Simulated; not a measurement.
## Structure relaxation of Cs₂CrCl₄

All numbers below come from DFT PBE, scalar-relativistic, plane waves, PAW.

The start is a database structure of Cs₂CrCl₄, space group I4/mmm (No. 139).

The final relaxation ran on this input, with the default PAW datasets:

```yaml
crystal:
  lattice:
    - [-2.5538807665, 2.5538807665, 8.4102168782]
    - [2.5538807665, -2.5538807665, 8.4102168782]
    - [2.5538807665, 2.5538807665, -8.4102168782]
  atoms:
    - { symbol: Cs, position: [0.3574136, 0.3574136, 0.0] }
    - { symbol: Cs, position: [0.6425864, 0.6425864, 0.0] }
    - { symbol: Cr, position: [0.0, 0.0, 0.0], spin: 3.79 }
    - { symbol: Cl, position: [0.0, 0.5, 0.5] }
    - { symbol: Cl, position: [0.5, 0.0, 0.5] }
    - { symbol: Cl, position: [0.85425954, 0.85425954, 0.0] }
    - { symbol: Cl, position: [0.14574046, 0.14574046, 0.0] }
basis:
  ecutwfc: 420
kpoints:
  mp_grid: { grid: [10, 10, 10] }
hamiltonian:
  xc: pbe
scf:
  occupations: { method: gaussian, width: 0.1 }
output:
  forces: true
  stress: true
  eigenvalues: true
  populations: true
magnetization:
  spin_polarized: true
relax:
  adjacent_minimum: "off"
  f_tol: 0.01
  max_steps: 80
  cell: { stress_tol: 0.05 }
```

Launched as:

```bash
dft run input.yaml --threads 1 --pin off --max-ram 2560MiB --backend cpu --events-out ev --progress --plain --runs-dir out
```

Time: 8.7 min on 1 thread of Arm Neoverse V2 (shared host), peak memory 1.3 GiB.

End of the output:

```
SCF converged after 9 iterations
Magnetization: 4.0000 μB (32.0000 up, 28.0000 down)
Absolute magnetization: 4.2016 μB (∫|ρ↑−ρ↓|, with the PAW one-centre terms)
Spin contamination: 0.0344 ħ² per cell (⟨S²⟩ above its minimum at these occupations)
Per-site moments (μB) at R_I (Å): [(0.001352, 1.454693), (0.001352, 1.454693), (3.447561, 1.010747), (0.007603, 1.064161), (0.007603, 1.064161), (-0.003793, 1.010747), (-0.003793, 1.010747)]
Free energy (F): -19048.399345 eV
Harris-Foulkes:  -19048.399345 eV  (|F-HF|=3.27e-11)
Internal energy: -19048.396974 eV  (E = F + TS)
E sigma→0 (E₀):  -19048.398159 eV
Entropy (-TS):   -0.002372 eV (-0.339 meV/atom)
Fermi energy:    5.429655 eV
--- Per-component energies (eV) ---
  E_band       = -496.920303
  E_kinetic    = 1271.467557
  E_local      = -4770.664191  (includes V_loc(G=0)·N_el)
  E_nonlocal   = 259.736370
  E_hartree    = 1968.000068
  E_xc         = -916.309437
  E_vxc        = -918.300051  (∫ρ·V_xc dr)
  E_paw        = -13970.665327  (= ΣΔE_a)
  E_vpaw       = -275.160648  (= ΣTr[D̂ρ^β])
  E_aug_tail   = 0.000720  (compensation charges beyond the density's cutoff)
  E_ewald      = -2889.962734
  E_smearing   = -0.002372  (= −TS)
  E_closure    =  0.000000  (closes the sum)
  Σ components = -19048.399345   (vs F -19048.399345, Δ=0.00e0)
--- Forces (eV/Å), atoms counted from 1 ---
  atom   1  Cs     0.00000000     0.00000000     0.00102061
  atom   2  Cs     0.00000000     0.00000000    -0.00102061
  atom   3  Cr     0.00000000     0.00000000     0.00000000
  atom   4  Cl     0.00000000     0.00000000     0.00000000
  atom   5  Cl     0.00000000     0.00000000     0.00000000
  atom   6  Cl     0.00000000     0.00000000     0.00472418
  atom   7  Cl     0.00000000     0.00000000    -0.00472418
  max |Σ_I F_I| component: 8.67e-19 eV/Å
--- Stress (GPa, compression-positive) ---
        0.031239       0.000000       0.000000
        0.000000       0.031239       0.000000
        0.000000       0.000000      -0.033448
  P = ⅓ Tr σ = 0.0097 GPa (0.097 kbar)
  k-point 0 ↑: bands = ["-67.6745", "-39.0997", "-39.0332", "-39.0332", "-16.5703", "-16.5471", "-10.7487", "-10.2156", "-10.1571", "-10.1089", "-3.4950", "-3.4168", "-3.4168", "-3.4158", "-3.4158", "-3.3675", "0.2188", "0.2188", "0.4206", "0.5785", "1.5427", "1.5427", "1.6437", "1.7887", "1.7887", "2.1016", "2.1998", "2.1998", "3.6625", "3.9889", "3.9889", "4.2672", "4.8349", "7.3960", "8.7569", "8.8930", "9.0970", "9.7929", "9.7929"]
  k-point 1 ↑: bands = ["-67.6745", "-39.0997", "-39.0332", "-39.0332", "-16.5679", "-16.5463", "-10.7232", "-10.2312", "-10.1597", "-10.1138", "-3.5210", "-3.4375", "-3.4166", "-3.4062", "-3.3791", "-3.3564", "-0.0182", "0.2602", "0.5505", "0.5628", "1.3404", "1.4114", "1.6439", "1.8067", "1.8516", "1.9821", "2.1314", "2.1871", "3.7811", "4.0019", "4.0091", "4.4489", "5.0025", "7.6471", "8.8802", "8.9262", "9.2934", "9.8842", "9.9042"]
  k-point 2 ↑: bands = ["-67.6745", "-39.0997", "-39.0333", "-39.0333", "-16.5618", "-16.5444", "-10.6514", "-10.2716", "-10.1638", "-10.1278", "-3.5616", "-3.4935", "-3.4179", "-3.4071", "-3.3410", "-3.3351", "-0.3870", "0.3497", "0.5408", "0.6556", "1.1435", "1.2469", "1.2587", "1.7166", "1.8735", "2.0111", "2.0525", "2.2688", "4.0090", "4.0574", "4.0717", "4.9058", "5.3381", "8.2605", "8.9038", "9.2361", "9.8494", "10.1095", "10.2070"]
  k-point 101 ↓: bands = ["-63.8941", "-35.5178", "-35.2348", "-35.2348", "-16.5589", "-16.5570", "-10.7248", "-10.1998", "-10.1567", "-10.0890", "-3.5357", "-3.4709", "-3.4709", "-3.3545", "-3.3545", "-3.3529", "0.3461", "0.3461", "0.7042", "0.8425", "1.6785", "1.7244", "1.7244", "1.7724", "1.7724", "1.8579", "2.2291", "2.2291", "6.8859", "7.2461", "7.2461", "7.2529", "7.2670", "8.2808", "8.3375", "8.9234", "9.6373", "9.9589", "10.1040"]
--- Relaxed structure (3 steps of the walk, 3 accepted, 1 SCFs on fresh bases) ---
  F+E_penalty+E_count = -19048.39934518 eV   max|allowed force component| = 4.724e-3 eV/Å   (the final SCF, on the basis selected at the relaxed cell)
  cell:  # Å, volume = 225.3702 Å³
    - [-2.579785, 2.579785, 8.465829]
    - [2.579785, -2.579785, 8.465829]
    - [2.579785, 2.579785, -8.465829]
  atoms:
    - { symbol: Cs, position: [0.357994, 0.357994, 0.000000] }
    - { symbol: Cs, position: [0.642006, 0.642006, 0.000000] }
    - { symbol: Cr, position: [0.000000, 0.000000, 0.000000] }
    - { symbol: Cl, position: [0.000000, 0.5, 0.5] }
    - { symbol: Cl, position: [0.5, 0.000000, 0.5] }
    - { symbol: Cl, position: [0.855283, 0.855283, 0.000000] }
    - { symbol: Cl, position: [0.144717, 0.144717, 0.000000] }
--- Löwdin populations: 7 sites ---
  site symbol q [e]    m [muB]
     0     Cs      8.2049     0.0072
     1     Cs      8.2049     0.0072
     2     Cr     13.1166     3.8782
     3     Cl      7.5245     0.0152
     4     Cl      7.5245     0.0152
     5     Cl      7.5793     0.0024
     6     Cl      7.5793     0.0024
  spilling = 0.004436 (of n_electrons = 60.000000)
```

Total energies depend on the potentials used, so only differences within one code and one set of settings carry meaning.

The result has space group I4/mmm (No. 139). Cs has 9 Cl at 3.53–3.65 Å (next Cr at 4.37 Å); Cr is coordinated by 6 Cl at 2.45–2.58 Å; Cl on Wyckoff site c (2 atoms of the primitive cell) is coordinated by 2 Cr at 2.58 Å; Cl on Wyckoff site e (2 atoms of the primitive cell) is coordinated by 1 Cr at 2.45 Å.

Against the elements it lies at -1.62 eV/atom. The zero of energy is the elements' standard structures at the same level (Cl₂ as a molecule); no fitted shifts are applied.

The k mesh leaves about 4 meV/atom of noise in metals.

A structure relaxed within its symmetry needn't be a true minimum.